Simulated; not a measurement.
# FeI2 (P-3m1): a series of runs

Runs on FeI2. Level: PBEsol. Tasks: band structure.

Program: an electronic-structure code. These are calculated values, not measurements. Logs are shortened: lines on timing, memory, paths and dates and some standing lists are left out, and cuts for length are marked.

## (1) Starting point

Symmetry: P-3m1, No. 164, trigonal system. Conventional cell: a = 4.040 Å, b = 4.040 Å, c = 6.750 Å, α = 90.00°, β = 90.00°, γ = 120.00°. Around I (site symmetry 3m) lie 3 Fe at 2.88 Å. Around Fe (site symmetry -3m) lie 6 I at 2.88 Å.

## (2) Band structure, PBEsol, collinear spin, ferromagnetic start

Input file input.yaml:

```yaml
crystal:
  lattice:
    - [4.04, 0.0, 0.0]
    - [-2.02, 3.4987426313, 0.0]
    - [0.0, 0.0, 6.75]
  atoms:
    - { symbol: I, position: [0.6666666667, 0.3333333333, 0.75] }
    - { symbol: I, position: [0.3333333333, 0.6666666667, 0.25] }
    - { symbol: Fe, position: [0.0, 0.0, 0.0], spin: 3.0 }
kpoints:
  mp_grid: { grid: [6, 6, 3] }
  band_path:
    path:
      - [0.0, 0.0, 0.0]
      - [0.5, 0.0, 0.0]
      - [0.3333333333, 0.3333333333, 0.0]
      - [0.0, 0.0, 0.0]
      - [0.0, 0.0, 0.5]
      - [0.5, 0.0, 0.5]
      - [0.3333333333, 0.3333333333, 0.5]
      - [0.0, 0.0, 0.5]
    npoints: 8
scf:
  occupations: { method: fermi_dirac, width: 0.05 }
hamiltonian:
  xc: pbesol
  pseudopotentials: { kind: all_electron, lapw: { basis_error: 0.002 } }
magnetization:
  spin_polarized: true
output:
  forces: true
  stress: true
  eigenvalues: true
```

Potentials or basis: all-electron LAPW, scalar-relativistic.

Started as:

```sh
> dft run input.yaml --threads 4 --pin off --max-ram 12288MiB --backend cpu --events-out ev --progress --plain --runs-dir out
```

The log of the run:

```text
Warning: RAYON_NUM_THREADS=4 ignored (pool sized by the plan → 4); use --threads N
LAPW: plane waves up to 7.295 Å⁻¹, error target 2.0e-3 eV per atom; small_component_spin mean_spin; Fe in spheres of 1.432 Å, 16 of its electrons in bands, Dirac shells []; I in spheres of 1.447 Å, 25 of its electrons in bands, Dirac shells [] (how accurate: hamiltonian.pseudopotentials.lapw.basis_error, Limitations)
Engine: dft, x86_64-unknown-linux-gnu
Pseudopotentials: kind: all_electron
Pseudopotential: I, LAPW, valence charge 25, lapw/all_electron/scalar/gaussian/I, Koelling and Harmon's equation, gaussian nucleus
Pseudopotential: Fe, LAPW, valence charge 16, lapw/all_electron/scalar/gaussian/Fe, Koelling and Harmon's equation, gaussian nucleus
Functional definition: PBEsol
  exchange = pbesol_x
  correlation = pbesol_c
Crystal: 3 atoms, lattice volume = 95.411 Å³
Basis set: ecut = 202.7384429650194 eV, 627 PW (Γ), exchange–correlation at level 2
Bands: 42, of which v1, the nominal top of the filled ones, is band 33 counted from 1 (32 counted from 0)
Symmetry: 12 space group operations
Space group: P-3m1 (ITA 164), of the structure as read, at distance tolerance 4.6e-5 Å
Magnetic group: BNS 164.85 (UNI 1315), of the structure as read, at distance tolerance 4.6e-5 Å
k-points: 17 of 108
Non-local potential: I, projectors of the file, none
Non-local potential: Fe, projectors of the file, none
Initial density: superposition of atomic densities (chi_scale 0.1, normalization cell, long waves kept (reshape's long-wave potential 0.16 eV rms))
Starting moments: Σ|m| = 3 μB on 1 of 3 sites
Initial wavefunctions: plane waves of lowest kinetic energy (no species holds an atomic orbital)
Functional: x = pbesol(κ = 0.804, μ = 0.12345679012345678), c = pbesol(β = 0.046)
iter 1 solved again at ethr=3.31e-4 eV; its pass at ethr=1.00e-1 eV (dr2=2.18e-1 eV) is discarded
SCF iter   1: F=—  HF=-421725.133082 eV  |F-HF|=—  |Δ(HF+E_count)|=         —  Δρ=1.07e-2 (↑1.07e-2 ↓9.10e-3)  dr2=2.19e-1  dr2_m=6.87e-2  M=3.998 μB ∫|m|=4.000 μB  β_m=0.30  ethr=3.31e-4  ⟨swp⟩=3.1  Hψ=9302  notcnv=0
Mixer restart at iter 1: flushing history
preconditioner: auto → Kerker (q_TF=auto, 2.566 Å⁻¹)  [metal: Δε(μ)=0.059 eV  Ē_g=9.565 eV  σ=0.050 eV  W_gap=0.29  n_scr=22 (ndim 8)  ℏωp=17.8 eV  f_vac=0.124  D(μ)=4.57/eV (n_scr^D=36)]
spin=Collinear: Kerker preconditioning applied to the charge; magnetization (m = ρ↑ − ρ↓) channel mixes plain (no charge-response kernel on spin).
SCF iter   2: F=—  HF=-421725.110272 eV  |F-HF|=—  |Δ(HF+E_count)|=   2.28e-2  Δρ=8.76e-3 (↑7.19e-3 ↓8.76e-3)  dr2=7.73e-2  dr2_m=4.45e-2  M=4.000 μB ∫|m|=4.006 μB  β_m=0.59  ethr=3.31e-4  ⟨swp⟩=2.1  Hψ=4376  notcnv=0
SCF iter   3: F=—  HF=-421725.159597 eV  |F-HF|=—  |Δ(HF+E_count)|=         —  Δρ=4.93e-3 (↑3.33e-3 ↓4.93e-3)  dr2=2.23e-1  dr2_m=3.43e-3  M=3.998 μB ∫|m|=4.007 μB  β_m=0.59  ethr=1.17e-4  ⟨swp⟩=3.0  Hψ=4597  notcnv=0
Mixer restart at iter 3: flushing history
SCF iter   4: F=—  HF=-421725.301594 eV  |F-HF|=—  |Δ(HF+E_count)|=   1.42e-1  Δρ=6.27e-3 (↑2.05e-3 ↓6.27e-3)  dr2=1.22e-1  dr2_m=4.80e-3  M=4.000 μB ∫|m|=4.024 μB  β_m=0.39  ethr=1.17e-4  ⟨swp⟩=3.0  Hψ=4709  notcnv=0
SCF iter   5: F=—  HF=-421725.058823 eV  |F-HF|=—  |Δ(HF+E_count)|=   2.43e-1  Δρ=1.78e-3 (↑1.34e-3 ↓1.78e-3)  dr2=1.87e-2  dr2_m=7.49e-4  M=4.000 μB ∫|m|=4.016 μB  β_m=0.49  ethr=1.17e-4  ⟨swp⟩=3.0  Hψ=4473  notcnv=0
SCF iter   6: F=—  HF=-421725.057315 eV  |F-HF|=—  |Δ(HF+E_count)|=         —  Δρ=5.53e-4 (↑5.53e-4 ↓5.04e-4)  dr2=3.04e-3  dr2_m=1.05e-4  M=4.000 μB ∫|m|=4.020 μB  β_m=0.55  ethr=2.84e-5  ⟨swp⟩=2.0  Hψ=4102  notcnv=0
the basis was enlarged: its passes take 532.2 KiB over the memory plan, 4 of 4 planned eigensolver slots
SCF iter   7: F=—  HF=-421725.057322 eV  |F-HF|=—  |Δ(HF+E_count)|=   6.72e-6  Δρ=4.88e-4 (↑3.81e-4 ↓4.88e-4)  dr2=3.36e-3  dr2_m=4.78e-5  M=4.000 μB ∫|m|=4.019 μB  β_m=0.78  ethr=4.60e-6  ⟨swp⟩=2.0  Hψ=4100  notcnv=0
iter 8 solved again at ethr=3.08e-7 eV; its pass at ethr=4.60e-6 eV (dr2=2.03e-4 eV) is discarded
SCF iter   8: F=—  HF=-421725.058188 eV  |F-HF|=—  |Δ(HF+E_count)|=   8.66e-4  Δρ=5.28e-4 (↑3.40e-4 ↓5.28e-4)  dr2=2.03e-4  dr2_m=1.52e-4  M=4.000 μB ∫|m|=4.018 μB  β_m=0.65  ethr=3.08e-7  ⟨swp⟩=2.0  Hψ=7000  notcnv=0
SCF iter   9: F=—  HF=-421725.058055 eV  |F-HF|=—  |Δ(HF+E_count)|=   1.33e-4  Δρ=3.60e-4 (↑1.97e-4 ↓3.60e-4)  dr2=1.37e-4  dr2_m=5.87e-5  M=4.000 μB ∫|m|=4.018 μB  β_m=0.83  ethr=3.08e-7  ⟨swp⟩=2.0  Hψ=4099  notcnv=0
SCF iter  10: F=—  HF=-421725.058121 eV  |F-HF|=—  |Δ(HF+E_count)|=   6.61e-5  Δρ=1.08e-4 (↑6.14e-5 ↓1.08e-4)  dr2=4.16e-5  dr2_m=2.86e-6  M=4.000 μB ∫|m|=4.018 μB  β_m=0.91  ethr=2.07e-7  ⟨swp⟩=2.0  Hψ=4100  notcnv=0
SCF iter  11: F=—  HF=-421725.058148 eV  |F-HF|=—  |Δ(HF+E_count)|=   2.73e-5  Δρ=2.15e-5 (↑2.15e-5 ↓2.13e-5)  dr2=3.21e-6  dr2_m=8.97e-8  M=4.000 μB ∫|m|=4.018 μB  β_m=0.96  ethr=6.31e-8  ⟨swp⟩=3.0  Hψ=4215  notcnv=0
SCF iter  12: F=—  HF=-421725.058152 eV  |F-HF|=—  |Δ(HF+E_count)|=   3.94e-6  Δρ=1.03e-5 (↑9.83e-6 ↓1.03e-5)  dr2=1.55e-6  dr2_m=2.71e-9  M=4.000 μB ∫|m|=4.018 μB  β_m=0.98  ethr=4.86e-9  ⟨swp⟩=3.0  Hψ=4183  notcnv=0
SCF iter  13: F=—  HF=-421725.058153 eV  |F-HF|=—  |Δ(HF+E_count)|=   1.04e-6  Δρ=5.27e-6 (↑4.25e-6 ↓5.27e-6)  dr2=1.51e-7  dr2_m=1.61e-9  M=4.000 μB ∫|m|=4.018 μB  β_m=0.98  ethr=2.35e-9  ⟨swp⟩=3.0  Hψ=4235  notcnv=0
SCF iter  14: F=—  HF=-421725.058153 eV  |F-HF|=—  |Δ(HF+E_count)|=   1.19e-7  Δρ=2.89e-6 (↑2.34e-6 ↓2.89e-6)  dr2=5.31e-8  dr2_m=4.06e-10  M=4.000 μB ∫|m|=4.018 μB  β_m=0.95  ethr=2.29e-10  ⟨swp⟩=3.0  Hψ=4227  notcnv=0
SCF iter  15: F=—  HF=-421725.058153 eV  |F-HF|=—  |Δ(HF+E_count)|=   5.61e-8  Δρ=3.18e-6 (↑1.49e-6 ↓3.18e-6)  dr2=6.25e-8  dr2_m=7.88e-10  M=4.000 μB ∫|m|=4.018 μB  β_m=0.64  ethr=8.05e-11  ⟨swp⟩=3.0  Hψ=4389  notcnv=0  recentre
SCF iter  16: F=—  HF=-421725.058153 eV  |F-HF|=—  |Δ(HF+E_count)|=   3.51e-8  Δρ=9.18e-7 (↑9.18e-7 ↓8.07e-7)  dr2=4.83e-9  dr2_m=9.17e-11  M=4.000 μB ∫|m|=4.018 μB  β_m=0.82  ethr=8.05e-11  ⟨swp⟩=2.9  Hψ=4176  notcnv=0
SCF iter  17: F=-421725.058153 eV  HF=-421725.058153 eV  |F-HF|=2.33e-10  |Δ(HF+E_count)|=   6.00e-9  Δρ=3.85e-7 (↑3.25e-7 ↓3.85e-7)  dr2=9.53e-10  dr2_m=3.60e-12  M=4.000 μB ∫|m|=4.018 μB  ethr=7.32e-12  ⟨swp⟩=3.0  Hψ=4236  notcnv=0
SCF 1 converged in 17 iterations: F = -421725.058153 eV  dr2 = 9.53e-10
NSCF: frozen V_eff on 57 k-points
SCF converged after 17 iterations
Magnetization: 4.0000 μB (35.0000 up, 31.0000 down)
Absolute magnetization: 4.0181 μB (∫|ρ↑−ρ↓|)
Spin contamination: 0.0198 ħ² per cell (⟨S²⟩ above its minimum at these occupations)
Per-site moments (μB) at R_I (Å): [(0.18480333049440745, 1.447329847085636), (0.18480333049440745, 1.447329847085636), (3.506723327765398, 1.4315917107799017)]
Free energy (F): -421725.058153 eV
Harris-Foulkes:  -421725.058153 eV  (|F-HF|=2.33e-10)
Internal energy: -421725.027299 eV  (E = F + TS)
E sigma→0 (E₀):  -421725.042726 eV
Entropy (-TS):   -0.030854 eV (-10.285 meV/atom)
Fermi energy:    8.916444 eV
--- Per-component energies (eV) ---
  E_band       = -3075.621257
  E_kinetic    = 444753.611944
  E_xc         = -11206.577675
  E_electrostatic = -855272.061568  (all electrons and nuclei)
  E_smearing   = -0.030854  (= −TS)
  E_closure    = 0.000000  (closes the sum)
  E_atoms      = -421711.803045  (free atoms, spherical and without spin; not in F)
  Σ components = -421725.058153   (vs F -421725.058153, Δ=0.00e0)
  Basis errors (estimates in eV, not in F): energy 9.1e-4 per atom: plane waves 7.8e-4 (4.5e-4 summed), levels above the bands 4.5e-71, relativity 4.5e-8, radial functions 1.3e-4, core shells 8.0e-9; eigenvalues (radial functions only) 3.5e-6; not estimated: angular momenta, meshes, grids; target (lapw.basis_error) 2.0e-3; muffin-tin radii Fe 1.432 Å, I 1.447 Å
--- Forces (eV/Å), atoms counted from 1 ---
  atom   1  I      0.00000000     0.00000000     0.75796979
  atom   2  I     -0.00000000    -0.00000000    -0.75796979
  atom   3  Fe    -0.00000000    -0.00000000     0.00000000
  max |Σ_I F_I| component: 2.89e-18 eV/Å
--- Stress (GPa, compression-positive) ---
       -3.623178       0.000000      -0.000000
        0.000000      -3.623178      -0.000000
       -0.000000      -0.000000      -3.767215
  P = ⅓ Tr σ = -3.6712 GPa (-36.712 kbar)
--- Band table (eV; the first three rows and the last of 34) ---
  k-point 0 ↑: bands = ["-166.1559", "-166.1559", "-113.2227", "-113.2227", "-113.2227", "-113.2227", "-113.2164", "-113.2164", "-80.2444", "-46.4861", "-46.4026", "-46.4026", "-36.1431", "-36.1431", "-36.1430", "-36.1430", "-36.1381", "-36.1381", "-36.1373", "-36.1373", "-36.1355", "-36.1351", "-4.7143", "-3.9143", "3.5141", "4.9379", "4.9379", "5.7927", "5.8960", "5.8960", "7.6569", "7.7441", "7.7441", "8.3176", "8.3176", "11.3809", "12.6920", "14.8316", "14.8316", "16.3076", "17.4467", "17.4467"]
  k-point 1 ↑: bands = ["-166.1559", "-166.1559", "-113.2227", "-113.2227", "-113.2227", "-113.2227", "-113.2164", "-113.2164", "-80.2444", "-46.4861", "-46.4026", "-46.4026", "-36.1431", "-36.1431", "-36.1431", "-36.1431", "-36.1380", "-36.1380", "-36.1375", "-36.1375", "-36.1354", "-36.1352", "-4.5719", "-4.1076", "4.0759", "4.9478", "4.9478", "5.8063", "5.8956", "5.8956", "6.5098", "7.6268", "7.6268", "8.4478", "8.4478", "12.4082", "12.8210", "14.6586", "14.6586", "15.9309", "16.7320", "16.8655"]
  k-point 2 ↑: bands = ["-166.1559", "-166.1559", "-113.2227", "-113.2227", "-113.2227", "-113.2227", "-113.2164", "-113.2164", "-80.2444", "-46.4861", "-46.4028", "-46.4026", "-36.1431", "-36.1431", "-36.1428", "-36.1427", "-36.1381", "-36.1381", "-36.1375", "-36.1373", "-36.1353", "-36.1349", "-4.5479", "-3.8370", "3.7680", "4.8314", "4.9732", "5.5693", "5.8249", "5.8443", "6.7074", "7.2040", "7.3785", "8.0374", "8.3403", "12.3382", "13.4024", "14.2410", "15.1803", "15.7994", "16.1366", "17.2003"]
  k-point 16 ↓: bands = ["-166.1364", "-166.1364", "-113.2015", "-113.2015", "-113.2015", "-113.2015", "-113.1967", "-113.1967", "-76.4378", "-42.7034", "-42.7024", "-42.7024", "-36.1086", "-36.1084", "-36.1084", "-36.1083", "-36.1053", "-36.1051", "-36.1051", "-36.1048", "-36.1022", "-36.1022", "-3.5260", "-3.5260", "4.5164", "4.8738", "4.8738", "5.5316", "6.5526", "6.5526", "9.0493", "9.0493", "9.1567", "10.0095", "10.0095", "12.7447", "14.1222", "14.1222", "15.5272", "16.7219", "17.4554", "17.4554"]
```

It took 62 s on 4 threads of Intel Xeon at 2.50GHz (Skylake/Cascade Lake), shared host; peak memory 0.49 GiB.

What came out:

* Free energy: -421725.0582 eV
* Pressure: -3.7 GPa
* Largest force: 0.758 eV/Å
* Band gap along the path: none (metal or under the smearing width)
* Net moment: 4.00 μB per cell
* Absolute moment: 4.02 μB per cell
* Site moments: I +0.18; Fe +3.51 μB

Forces in eV/Å, atoms in the order of the input:
```
I    0.000  0.000  0.758
I    0.000  0.000 -0.758
Fe   0.000  0.000  0.000
```

Stress tensor (GPa, compression positive):
```
-3.62  0.00  0.00
 0.00 -3.62  0.00
 0.00  0.00 -3.77
```

Levels at the corners of the path, in eV from the Fermi level:
Spin up:
| point | band 31 | band 32 | band 33 | band 34 | band 35 | band 36 | band 37 | band 38 | band 39 | band 40 |
| --- | --- | --- | --- | --- | --- | --- | --- | --- | --- | --- |
| Γ | -1.26 | -1.17 | -1.17 | -0.60 | -0.60 | 2.46 | 3.78 | 5.92 | 5.92 | 7.39 |
| M | -2.93 | -2.78 | -2.59 | -1.26 | -0.61 | 2.53 | 4.18 | 4.80 | 5.87 | 6.85 |
| K | -3.17 | -2.45 | -2.45 | -1.70 | -1.70 | 2.34 | 6.39 | 6.39 | 6.87 | 7.64 |
| Γ | -1.26 | -1.17 | -1.17 | -0.60 | -0.60 | 2.46 | 3.78 | 5.92 | 5.92 | 7.39 |
| A | -2.89 | -1.32 | -1.32 | -0.43 | -0.43 | 3.86 | 3.90 | 5.69 | 5.69 | 6.90 |
| L | -2.83 | -2.43 | -2.34 | -0.99 | -0.95 | 2.14 | 3.85 | 4.74 | 5.58 | 6.85 |
| H | -3.16 | -2.66 | -2.66 | -0.90 | -0.90 | 3.50 | 4.52 | 4.52 | 5.90 | 7.47 |
| A | -2.89 | -1.32 | -1.32 | -0.43 | -0.43 | 3.86 | 3.90 | 5.69 | 5.69 | 6.90 |
Spin down:
| point | band 27 | band 28 | band 29 | band 30 | band 31 | band 32 | band 33 | band 34 | band 35 | band 36 |
| --- | --- | --- | --- | --- | --- | --- | --- | --- | --- | --- |
| Γ | -2.20 | -1.09 | -0.99 | -0.99 | -0.23 | -0.23 | 0.10 | 1.24 | 1.24 | 2.95 |
| M | -3.19 | -2.63 | -2.40 | -2.26 | -0.35 | 0.17 | 0.37 | 1.09 | 1.25 | 3.31 |
| K | -3.71 | -3.07 | -2.82 | -2.82 | 0.19 | 0.19 | 0.23 | 0.85 | 0.85 | 3.00 |
| Γ | -2.20 | -1.09 | -0.99 | -0.99 | -0.23 | -0.23 | 0.10 | 1.24 | 1.24 | 2.95 |
| A | -2.13 | -2.13 | -1.14 | -1.14 | -0.23 | -0.23 | 0.17 | 1.37 | 1.37 | 4.12 |
| L | -2.58 | -2.46 | -2.24 | -2.15 | -0.37 | 0.17 | 0.37 | 1.04 | 1.34 | 2.81 |
| H | -4.12 | -3.51 | -2.25 | -2.25 | 0.12 | 0.12 | 0.24 | 1.19 | 1.19 | 4.26 |
| A | -2.13 | -2.13 | -1.14 | -1.14 | -0.23 | -0.23 | 0.17 | 1.37 | 1.37 | 4.12 |

Caveat: the k mesh is thin for a metal, which can move the energy by tens of meV per atom; spin-orbit coupling is left out, which moves the levels of the heavy elements; the cell's inner coordinates are idealised or old, which leaves forces on the atoms; this functional lacks dispersion, which binds the layers, so the pressure and a relaxed spacing across them are unreliable; semilocal functionals often make such compounds metallic where correlation or magnetic order opens a gap, which also shifts bond lengths.

## (3) Band structure, PBEsol, non-collinear spin, ferromagnetic start, spin-orbit coupling

input.yaml: that of step 2 with these lines changed.

```diff
@@ -8,3 +8,3 @@
     - { symbol: I, position: [0.3333333333, 0.6666666667, 0.25] }
-    - { symbol: Fe, position: [0.0, 0.0, 0.0], spin: 3.0 }
+    - { symbol: Fe, position: [0.0, 0.0, 0.0], spin: 3.0, spin_axis: [0.57735, 0.57735, 0.57735] }
 kpoints:
@@ -28,3 +28,4 @@
 magnetization:
-  spin_polarized: true
+  noncollinear: true
+  spin_orbit: true
 output:
```

Potentials or basis: all-electron LAPW, relativistic spinors.

Started as:

```sh
> dft run input.yaml --threads 4 --pin off --max-ram 12288MiB --backend cpu --events-out ev --progress --plain --runs-dir out
```

It took 11 min on 4 threads of Intel Xeon at 2.50GHz (Skylake/Cascade Lake), shared host; peak memory 1.2 GiB.

It converged, with:

- Free energy: -421869.2110 eV
- Pressure: -3.6 GPa
- Largest force: 0.742 eV/Å
- Band gap along the path: none (metal or under the smearing width)
- Net moment: 3.98 μB per cell
- Absolute moment: 4.00 μB per cell

Forces on the atoms (eV/Å):
```
I    0.000  0.000  0.742
I    0.000  0.000 -0.742
Fe   0.000  0.000  0.000
```

Stress tensor (GPa, compression positive):
```
-3.56  0.00  0.00
 0.00 -3.56  0.00
 0.00  0.00 -3.69
```

Levels at the corners of the path, in eV from the Fermi level:
| point | band 63 | band 64 | band 65 | band 66 | band 67 | band 68 | band 69 | band 70 |
| --- | --- | --- | --- | --- | --- | --- | --- | --- |
| Γ | -0.77 | -0.64 | -0.32 | -0.23 | -0.23 | 0.10 | 1.10 | 1.36 |
| M | -2.31 | -1.24 | -0.62 | -0.35 | 0.17 | 0.37 | 1.09 | 1.25 |
| K | -2.37 | -1.73 | -1.63 | 0.15 | 0.23 | 0.23 | 0.83 | 0.86 |
| Γ | -0.77 | -0.64 | -0.32 | -0.23 | -0.23 | 0.10 | 1.10 | 1.36 |
| A | -0.80 | -0.78 | -0.24 | -0.23 | -0.13 | 0.17 | 1.21 | 1.51 |
| L | -1.96 | -1.05 | -0.88 | -0.37 | 0.17 | 0.37 | 1.03 | 1.34 |
| H | -2.18 | -1.00 | -0.81 | 0.08 | 0.16 | 0.24 | 1.15 | 1.22 |
| A | -0.80 | -0.78 | -0.24 | -0.23 | -0.13 | 0.17 | 1.21 | 1.51 |

Moments on the atoms (μB; x, y, z):
```
I   0.00 0.00 0.12
I   0.00 0.00 0.12
Fe  0.01 0.01 3.24
```

Caveat: the k mesh is thin for a metal, which can move the energy by tens of meV per atom; the magnetic state may not be the lowest; the cell's inner coordinates are idealised or old, which leaves forces on the atoms; this functional lacks dispersion, which binds the layers, so the pressure and a relaxed spacing across them are unreliable; semilocal functionals often make such compounds metallic where correlation or magnetic order opens a gap, which also shifts bond lengths.
